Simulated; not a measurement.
**Equilibrium volume of Sb by functional**

```cif
data_structure
_symmetry_space_group_name_H-M 'P6_3/mmc'
_symmetry_Int_Tables_number 194
_cell_length_a 3.3690
_cell_length_b 3.3690
_cell_length_c 5.3300
_cell_angle_alpha 90.000
_cell_angle_beta 90.000
_cell_angle_gamma 120.000
_cell_volume 52.39
loop_
_atom_site_label
_atom_site_type_symbol
_atom_site_symmetry_multiplicity
_atom_site_Wyckoff_symbol
_atom_site_fract_x
_atom_site_fract_y
_atom_site_fract_z
_atom_site_occupancy
Sb1 Sb 2 c 0.33333 0.66667 0.25000 1
```

The runs use the primitive cell with vectors (3.369, 0.000, 0.000), (-1.685, 2.918, 0.000), (0.000, 0.000, 5.330) Å, to which the k mesh refers.

The structure is hexagonal, space group P6_3/mmc (No. 194). The conventional cell has a = 3.369 Å, b = 3.369 Å, c = 5.330 Å, α = 90.00°, β = 90.00°, γ = 120.00°. Sb (site symmetry -6m2) has 12 Sb at 3.30 to 3.37 Å as nearest neighbours.

The cell is COD entry 1539203, as deposited and not checked against the literature; nothing was relaxed.

Spin–orbit coupling is left out, though it moves levels of the heavy atoms by tenths of an eV or more.

All-electron LAPW, scalar-relativistic.

Numerical set-up: a Γ-centred 12×12×7 k mesh, Fermi–Dirac smearing of 0.05 eV, basis error target 0.5 meV/atom, no spin polarisation.

With PBE, a Birch–Murnaghan fit over five volumes gives V0 = 27.41 Å³/atom, B0 = 61.2 GPa and B0′ = 4.07. At the listed cell (26.20 Å³/atom) the functionals give these pressures:

| functional | P (GPa) |
| --- | --- |
| PBE | 3.03 |
| LDA | -1.35 |
| PBEsol | -0.14 |
| r²SCAN | 2.30 |

Problem. Taking the stiffness at this cell, B = B0 + B0′P = 73.5 GPa, to hold for all functionals, estimate each one's zero-pressure volume for this shape.

Solution. Murnaghan's form from the cell, V0 = V (1 − B0′P/B)^(−1/B0′), gives LDA 25.74, PBEsol 26.14, r²SCAN 27.09 Å³/atom, against 27.41 for PBE; in length, LDA -2.1 %, PBEsol -1.6 %, r²SCAN -0.4 % from PBE. Each functional's own stiffness differs, by 20 to 30 % at times, and the shifts of volume are uncertain by as much.

Problem. A second LDA run at V/V(cell) = 1.04 gives -3.73 GPa. Use both LDA points to improve its estimate.

Solution. The mean modulus over that step is −ΔP/Δln V = 61 GPa. A Murnaghan curve with the same B0′ through both points has B0 = 71 GPa and V0 = 25.68 Å³/atom, which replaces the first estimate of 25.74.

Problem. A second PBEsol run at V/V(cell) = 1.04 gives -2.61 GPa. Use both PBEsol points to improve its estimate.

Solution. The mean modulus over that step is −ΔP/Δln V = 63 GPa. A Murnaghan curve with the same B0′ through both points has B0 = 69 GPa and V0 = 26.14 Å³/atom, which confirms the first estimate of 26.14.

Timing: 14 timed runs behind this (inputs of 2 atoms) took 8 to 31 s of wall time each (median 10 s), on one thread of AMD EPYC 7R13 (Zen 3) or Intel Xeon 6975P-C (Granite Rapids). Launch command of the longest: `dft run input.yaml --threads 1 --pin off --max-ram 2048MiB --backend cpu --events-out ev --progress --plain --runs-dir out`. The hosts were shared, and the program was a development build.
